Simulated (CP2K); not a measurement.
A run of CP2K 2026.2 is set up as follows.

Contents of zrc_bands.inp:

```
&GLOBAL
  PROJECT zrc_bands
  RUN_TYPE ENERGY_FORCE
  PRINT_LEVEL LOW
&END GLOBAL
&FORCE_EVAL
  METHOD QS
  STRESS_TENSOR ANALYTICAL
  &DFT
    BASIS_SET_FILE_NAME BASIS_MOLOPT_UCL
    BASIS_SET_FILE_NAME BASIS_MOLOPT
    POTENTIAL_FILE_NAME GTH_POTENTIALS
    &MGRID
      CUTOFF 450
      REL_CUTOFF 60
      NGRIDS 4
    &END MGRID
    &QS
      METHOD GPW
      EPS_DEFAULT 1.0E-9
    &END QS
    &KPOINTS
      SCHEME MONKHORST-PACK 10 10 10
      GAMMA_CENTERED T
      SYMMETRY T
      SYMMETRY_BACKEND SPGLIB
    &END KPOINTS
    &SCF
      SCF_GUESS ATOMIC
      EPS_SCF 1.0E-6
      MAX_SCF 100
      ADDED_MOS 13
      CHOLESKY OFF
      EPS_EIGVAL 1.0E-7
      &DIAGONALIZATION ON
        ALGORITHM STANDARD
      &END DIAGONALIZATION
      &MIXING ON
        METHOD BROYDEN_MIXING
        ALPHA 0.4
        BETA 1.5
        NBUFFER 8
      &END MIXING
      &SMEAR ON
        METHOD FERMI_DIRAC
        ELECTRONIC_TEMPERATURE [K] 580.226
      &END SMEAR
    &END SCF
    &XC
      &XC_FUNCTIONAL PBE
      &END XC_FUNCTIONAL
    &END XC
    &PRINT
      &KPOINTS ON
      &END KPOINTS
      &MULLIKEN ON
      &END MULLIKEN
      &MO ON
        ENERGIES T
        OCCUPATION_NUMBERS T
        &EACH
          QS_SCF 0
        &END EACH
        ADD_LAST NUMERIC
      &END MO
      &BAND_STRUCTURE
        FILE_NAME bands.bs
        ADDED_MOS 2
        &KPOINT_SET
          UNITS B_VECTOR
          NPOINTS 8
          SPECIAL_POINT GAMMA 0.00000000 0.00000000 0.00000000
          SPECIAL_POINT X 0.50000000 0.00000000 0.50000000
          SPECIAL_POINT W 0.50000000 0.25000000 0.75000000
          SPECIAL_POINT K 0.37500000 0.37500000 0.75000000
          SPECIAL_POINT GAMMA 0.00000000 0.00000000 0.00000000
          SPECIAL_POINT L 0.50000000 0.50000000 0.50000000
          SPECIAL_POINT U 0.62500000 0.25000000 0.62500000
          SPECIAL_POINT W 0.50000000 0.25000000 0.75000000
          SPECIAL_POINT L 0.50000000 0.50000000 0.50000000
          SPECIAL_POINT K 0.37500000 0.37500000 0.75000000
        &END KPOINT_SET
        &KPOINT_SET
          UNITS B_VECTOR
          NPOINTS 8
          SPECIAL_POINT U 0.62500000 0.25000000 0.62500000
          SPECIAL_POINT X 0.50000000 0.00000000 0.50000000
        &END KPOINT_SET
      &END BAND_STRUCTURE
    &END PRINT
  &END DFT
  &SUBSYS
    &CELL
      ABC 3.3446150750 3.3446150750 3.3446150750
      ALPHA_BETA_GAMMA 60.0000000009 60.0000000002 59.9999999997
      PERIODIC XYZ
    &END CELL
    &COORD
      SCALED
      Zr  0.5000000000 0.5000000000 0.5000000000
      C   0.0000000000 0.0000000000 0.0000000000
    &END COORD
    &KIND Zr
      BASIS_SET TZVP-MOLOPT-SR-GTH-q12
      POTENTIAL GTH-PBE-q12
    &END KIND
    &KIND C
      BASIS_SET TZVP-MOLOPT-GTH-q4
      POTENTIAL GTH-PBE-q4
    &END KIND
    &PRINT
      &ATOMIC_COORDINATES ON
      &END ATOMIC_COORDINATES
      &CELL ON
      &END CELL
    &END PRINT
  &END SUBSYS
  &PRINT
    &FORCES ON
    &END FORCES
    &STRESS_TENSOR ON
    &END STRESS_TENSOR
  &END PRINT
&END FORCE_EVAL
```

Potentials or basis: GTH_POTENTIALS Zr GTH-PBE-q12, C GTH-PBE-q4; TZVP-MOLOPT-SR-GTH, TZVP-MOLOPT-GTH basis.

The run is started by

```sh
$ OMP_NUM_THREADS=1 cp2k.psmp -i zrc_bands.inp -o zrc_bands.out
```

Problem. Predict the band gap on the k mesh.

Solution. None (metal or under the smearing width).

Problem. What does it give for the pressure?

Solution. -2.9 GPa.

Levels at the corners of the path, in eV from the Fermi level:
| point | band 5 | band 6 | band 7 | band 8 | band 9 | band 10 | band 11 | band 12 |
| --- | --- | --- | --- | --- | --- | --- | --- | --- |
| Γ | -11.24 | 0.93 | 0.93 | 0.93 | 1.08 | 1.08 | 1.08 | 2.74 |
| X | -10.07 | -2.11 | -1.73 | 0.03 | 0.03 | 4.33 | 5.50 | 5.50 |
| W | -9.41 | -2.61 | -2.35 | -2.35 | 3.24 | 3.24 | 5.51 | 6.87 |
| K | -9.48 | -3.03 | -2.31 | -1.56 | 1.48 | 4.76 | 5.27 | 7.18 |
| Γ | -11.24 | 0.93 | 0.93 | 0.93 | 1.08 | 1.08 | 1.08 | 2.74 |
| L | -8.27 | -5.24 | -2.89 | -2.89 | 4.39 | 4.39 | 5.22 | 6.75 |
| U | -9.48 | -3.03 | -2.31 | -1.56 | 1.48 | 4.76 | 5.27 | 7.18 |
| W | -9.41 | -2.61 | -2.35 | -2.35 | 3.24 | 3.24 | 5.51 | 6.87 |
| L | -8.27 | -5.24 | -2.89 | -2.89 | 4.39 | 4.39 | 5.22 | 6.75 |
| K | -9.48 | -3.03 | -2.31 | -1.56 | 1.48 | 4.76 | 5.27 | 7.18 |
| U | -9.48 | -3.03 | -2.31 | -1.56 | 1.48 | 4.76 | 5.27 | 7.18 |
| X | -10.07 | -2.11 | -1.73 | 0.03 | 0.03 | 4.33 | 5.50 | 5.50 |

Caveat: the basis of atomic orbitals isn't converged, which shifts pressures, moduli and gaps.

Cost: the PBE band structure behind this (2 atoms in its input) took 2.7 min of wall time on one thread of Arm Neoverse V1. The host was shared with other jobs.
